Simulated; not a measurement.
**Candidate structures of ScAl**

Method: DFT, r2SCAN, all-electron LAPW, scalar-relativistic.

Each cell is taken as listed (from a database or a relaxation; residual pressures are under 0.6 GPa and forces under 0.08 eV/Å), on meshes of about 0.2 Å⁻¹ spacing; energies are extrapolated to zero smearing, with no zero-point or thermal terms. Other structures, the observed one among them, may be missing from this set and lie lower. No run is spin-polarised.

Q: Order the structures by energy per atom, lowest first, and give the differences.
A.
```
Sc Al
1.0
     3.37035    0.00000    0.00000
     0.00000    3.37035    0.00000
     0.00000    0.00000    3.37035
Sc Al
1 1
Direct
  0.50000 0.50000 0.50000
  0.00000 0.00000 0.00000
```
(MP-relaxed cell mp-331; 10×10×10 mesh on the primitive cell, smearing 0.05 eV, P = 0.0 GPa)
B.
```
Sc Al
1.0
     2.16340   -5.25022    0.00000
     2.16340    5.25022    0.00000
     0.00000    0.00000    3.77129
Sc Al
2 2
Direct
  0.86468 0.13532 0.75000
  0.13532 0.86468 0.25000
  0.58451 0.41550 0.75000
  0.41550 0.58451 0.25000
```
(MP-relaxed cell mp-999206; 10×10×11 mesh on the primitive cell, smearing 0.05 eV, P = -0.5 GPa)

A: A (0 meV/atom), B (114 meV/atom).

Timing: of two timed runs behind this (inputs of 2 to 4 atoms), the shorter took 10 s of wall time and the longer 78 s, on one thread of Arm Neoverse V2 (where recorded). Launch command of the longer: `dft run input.yaml --threads 1 --pin off --max-ram 4096MiB --backend cpu --events-out ev --progress --plain --runs-dir out`. Some hosts were shared with other jobs. The program was a development build.
